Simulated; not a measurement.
# CdSe (Cadmoselite): a relaxation

The task is a relaxation on CdSe (Cadmoselite).

The COD entry's cell or inner coordinates are ideal or old and differ from later refinements, so a difference from it is no clean test against experiment.

Computed with an electronic-structure code (DFT, PBEsol, PAW with the program's default frozen-core files, scalar-relativistic; relaxation of cell and atoms, unless a step's input says otherwise).

## 1. Starting point

The structure is hexagonal, space group P6_3mc (No. 186). Conventional cell: a = 4.300 Å, b = 4.300 Å, c = 7.020 Å, α = 90.00°, β = 90.00°, γ = 120.00°. Cd (site symmetry 3m) has 4 Se at 2.61 to 2.70 Å in its first shell of neighbours. Se (site symmetry 3m) has 4 Cd at 2.61 to 2.70 Å in its first shell of neighbours.

As a file:

```
CELL_PARAMETERS angstrom
4.30000 0.00000 0.00000
-2.15000 3.72391 0.00000
0.00000 0.00000 7.02000
ATOMIC_POSITIONS crystal
Cd 0.33333 0.66667 0.00000
Cd 0.66667 0.33333 0.50000
Se 0.33333 0.66667 0.38500
Se 0.66667 0.33333 0.88500
```

## 2. Running it

Input file input.yaml:

```yaml
crystal:
  lattice:
    - [4.30000000001, 0.0, 0.0]
    - [-2.15000000001, 3.72390923628, 0.0]
    - [0.0, 0.0, 7.02]
  atoms:
    - { symbol: CDx, position: [0.333333333333, 0.666666666667, 0.0] }
    - { symbol: Cd, position: [0.666666666667, 0.333333333333, 0.5] }
    - { symbol: Se, position: [0.333333333333, 0.666666666667, 0.385] }
    - { symbol: Se, position: [0.666666666667, 0.333333333333, 0.885] }
kpoints:
  mp_grid: { grid: [6, 6, 4] }
scf:
  occupations: { method: fixed }
  max_iter: 80
hamiltonian:
  xc: pbesol
  pseudopotentials: { kind: paw }
relax:
  f_tol: 0.002
  max_steps: 80
  cell: {}
output:
  forces: true
  stress: true
```

Command:

```sh
$ dft run input.yaml --threads 1 --pin off --max-ram 3072MiB --backend cpu --events-out ev --progress --plain --runs-dir out
```

Output:

```text
Error: YAML parse error: error: line 7 column 17: `CDx` is not an element symbol (H … Og, case-exact)
 --> <input>:7:17
  |
5 |     - [0.0, 0.0, 7.02]
6 |   atoms:
7 |     - { symbol: CDx, position: [0.333333333333, 0.666666666667, 0.0] }
  |                 ^ `CDx` is not an element symbol (H … Og, case-exact)
8 |     - { symbol: Cd, position: [0.666666666667, 0.333333333333, 0.5] }
9 |     - { symbol: Se, position: [0.333333333333, 0.666666666667, 0.385] }
  |
```

Run time: 0.03 s. Hardware: 1 thread of Arm Neoverse V1, shared host; peak memory 0.02 GiB.

## 3. Diagnosis

The program refused the input before any cycle. The line that matters: «line 7 column 17: `CDx` is not an element symbol (H … Og, case-exact)»

One of the atoms is labelled with something that isn't a chemical symbol in the accepted spelling.

The cure: mend the symbol.

## 4. The mended run

Besides the cure, the input differs in kpoints.mp_grid, scf.occupations, scf.max_iter.

Changes to input.yaml since step 2:

```diff
@@ -6,3 +6,3 @@
   atoms:
-    - { symbol: CDx, position: [0.333333333333, 0.666666666667, 0.0] }
+    - { symbol: Cd, position: [0.333333333333, 0.666666666667, 0.0] }
     - { symbol: Cd, position: [0.666666666667, 0.333333333333, 0.5] }
@@ -11,6 +11,5 @@
 kpoints:
-  mp_grid: { grid: [6, 6, 4] }
+  mp_grid: { grid: [8, 8, 4] }
 scf:
-  occupations: { method: fixed }
-  max_iter: 80
+  occupations: { method: fermi_dirac, width: 0.08 }
 hamiltonian:
```

Command:

```sh
$ dft run input.yaml --threads 1 --pin off --max-ram 3072MiB --backend cpu --events-out ev --progress --plain --runs-dir out
```

Excerpt of the output:

```text
[...]
Basis set: ecut = 420 eV, 2189 PW (Γ), exchange–correlation on 60×60×96 points (8 copies of the dense FFT grid, shifted against one another)
[...]
k-points: 30 of 256 (time reversal used)
[...]
SCF iter   1: F=—  HF=-27218.804192 eV  |F-HF|=—  |Δ(HF+E_count)|=         —  Δρ=4.24e-3  dr2=2.40e-2  ethr=1.77e-3  ⟨swp⟩=6.7  Hψ=4916  notcnv=0  defer=6
preconditioner: auto → Resta (q_TF=auto, 2.533 Å⁻¹)  ε∞=4.1  [insulator: Δε(μ)=0.537 eV  Ē_g=12.016 eV  σ=0.080 eV  W_gap=0.90  n_scr=34 (ndim 8)  ℏωp=21.0 eV  f_vac=0.201  D(μ)=0.02/eV (n_scr^D=0)  ε∞_Penn≈4.1]
SCF iter   2: F=—  HF=-27218.798069 eV  |F-HF|=—  |Δ(HF+E_count)|=   6.12e-3  Δρ=1.63e-3  dr2=4.58e-3  ethr=3.33e-5  ⟨swp⟩=2.3  Hψ=2290  notcnv=0  defer=10
[...]
relax step   1: F+E_penalty+E_count = -27218.79749510 eV  Δ(F+E_penalty+E_count) = +0.000e0 eV  max|allowed force component| = 2.644e-1 eV/Å  Δτ_max = 0.0000 Å  P = +0.156 GPa  Ω = 112.410 Å³  (7 SCF iters, dr2 threshold 1.00e-7 eV, accepted)
[...]
relax step   2: F+E_penalty+E_count = -27218.81518761 eV  Δ(F+E_penalty+E_count) = -1.769e-2 eV  max|allowed force component| = 3.628e-3 eV/Å  Δτ_max = 0.0276 Å  P = +0.092 GPa  Ω = 112.341 Å³  energy of the carried Pulay correction = +1.084e-5 eV  (6 SCF iter
[...]
relax step   3: F+E_penalty+E_count = -27218.81567611 eV  Δ(F+E_penalty+E_count) = -4.885e-4 eV  max|allowed force component| = 1.478e-3 eV/Å  Δτ_max = 0.0043 Å  P = -0.054 GPa  Ω = 112.655 Å³  energy of the carried Pulay correction = -3.842e-5 eV  (4 SCF iter
[...]
relax step   4: F+E_penalty+E_count = -27218.81572473 eV  Δ(F+E_penalty+E_count) = -4.861e-5 eV  max|allowed force component| = 7.235e-4 eV/Å  Δτ_max = 0.0011 Å  P = +0.017 GPa  Ω = 112.498 Å³  energy of the carried Pulay correction = -1.378e-5 eV  (5 SCF iter
[...]
SCF iter   3: F=—  HF=-27218.815743 eV  |F-HF|=—  |Δ(HF+E_count)|=   2.04e-9  Δρ=4.24e-7  dr2=3.10e-10  ethr=2.10e-12  ⟨swp⟩=2.0  Hψ=1683  notcnv=0
SCF iter   4: F=-27218.815743 eV  HF=-27218.815743 eV  |F-HF|=3.64e-11  |Δ(HF+E_count)|=  5.49e-10  Δρ=1.87e-7  dr2=3.88e-11  ethr=1.00e-12  ⟨swp⟩=2.3  Hψ=4775  notcnv=0
[...]
relax step   5: F+E_penalty+E_count = -27218.81574318 eV  Δ(F+E_penalty+E_count) = -1.845e-5 eV  max|allowed force component| = 7.301e-4 eV/Å  Δτ_max = 0.0000 Å  P = +0.017 GPa  Ω = 112.498 Å³  stress off target by 1.93e-2 GPa  SCF on the basis re-selected at 
[...]
SCF converged after 4 iterations
Free energy (F): -27218.815743 eV
[...]
E sigma→0 (E₀):  -27218.815482 eV
[...]
Fermi energy:    7.696475 eV
[...]
  P = ⅓ Tr σ = 0.0169 GPa (0.169 kbar)
--- Relaxed structure (4 steps of the walk, 4 accepted, 1 SCFs on fresh bases) ---
[...]
```

It took 59 s on 1 thread of Arm Neoverse V1, shared host; peak memory 0.4 GiB.

## 5. What came out

```
                           quantity                   value
                          first try                 refused
                              cause  no such element symbol
                         second try               converged
energy (zero set by the potentials)          -27218.8157 eV
                           pressure                0.02 GPa
                    gap on the mesh                 0.54 eV
                      largest force              0.001 eV/Å
```

In words: The mended input goes through.
